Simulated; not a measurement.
## HfCo (Pm-3m): the held moment from field and pressure

The geometry is a structure as deposited in COD, held fixed and not relaxed.

Settings: PBE, 9×9×9 k mesh, Fermi–Dirac smearing of 0.05 eV. PAW means the program on its default frozen-core files. Site moments are integrated in spheres about the atoms.

The input and its command:

```yaml
crystal:
  lattice:
    - [3.164, 0.0, 0.0]
    - [0.0, 3.164, 0.0]
    - [0.0, 0.0, 3.164]
  atoms:
    - { symbol: Hf, position: [0.5, 0.5, 0.5] }
    - { symbol: Co, position: [0.0, 0.0, 0.0], spin: 2.0 }
magnetization:
  spin_polarized: true
kpoints:
  mp_grid: { grid: [9, 9, 9] }
scf:
  occupations: { method: fermi_dirac, width: 0.05 }
  lower_state_search: "off"
hamiltonian:
  xc: pbe
  pseudopotentials: { kind: paw }
output:
  forces: true
  stress: true
  eigenvalues: true
  populations: true
  dos: { projected: true, de: 0.1, e_range: [-8, 5] }
  write_density: true
  write_potential: true
  elf: true
  volumetric_format: npy
```

Command: `dft run input.yaml --threads 1 --pin off --max-ram 3072MiB --backend cpu --events-out ev --progress --plain --runs-dir out`

The free run ends with 0.91 μB per cell. Further runs hold the cell's moment M by two Fermi levels; B is half their difference over μB, positive where the field raises M. Some of them:

| M (μB/cell) | B (T) | ΔF over the free run (meV/cell) | pressure (GPa) |
| --- | --- | --- | --- |
| 0.30 | -525 | 17.3 | -1.5 |
| 0.61 | -565 | 10.9 | -0.6 |
| 0.82 | -684 | 2.5 | 0.3 |

Q: Another run of the series gave B (T) = 1479, ΔF over the free run (meV/cell) = 3.8, pressure (GPa) = 1.0. Which moment was held?
A. 1.37
B. 1.00
C. 1.14

A: B. M (μB/cell) = 1.00.

Q: Another run of the series gave B (T) = 8560, ΔF over the free run (meV/cell) = 114.2, pressure (GPa) = 1.6. Which moment was held?
A. 1.14
B. 1.37
C. 1.00

A: B. M (μB/cell) = 1.37.

The whole series:

```
M (μB/cell)  B (T)  ΔF over the free run (meV/cell)  pressure (GPa)
       0.30   -525                             17.3            -1.5
       0.61   -565                             10.9            -0.6
       0.82   -684                              2.5             0.3
       1.00   1479                              3.8             1.0
       1.14   3699                             25.3             1.3
       1.37   8560                            114.2             1.6
```

The runs typed with the search for lower states off end where their start leads. Spin–orbit coupling is left out although heavy atoms are present. None of this fixes the real material's magnetic order: only patterns that fit the cell were computed, at zero temperature, with a functional that can overstate moments.

Time and hardware: 7 timed runs behind this (inputs of 2 atoms) needed 3.9 to 7 s of wall time each (median 4.5 s), on one thread of Arm Neoverse V2. The hosts were shared, so the times are rough. The program was a development build.
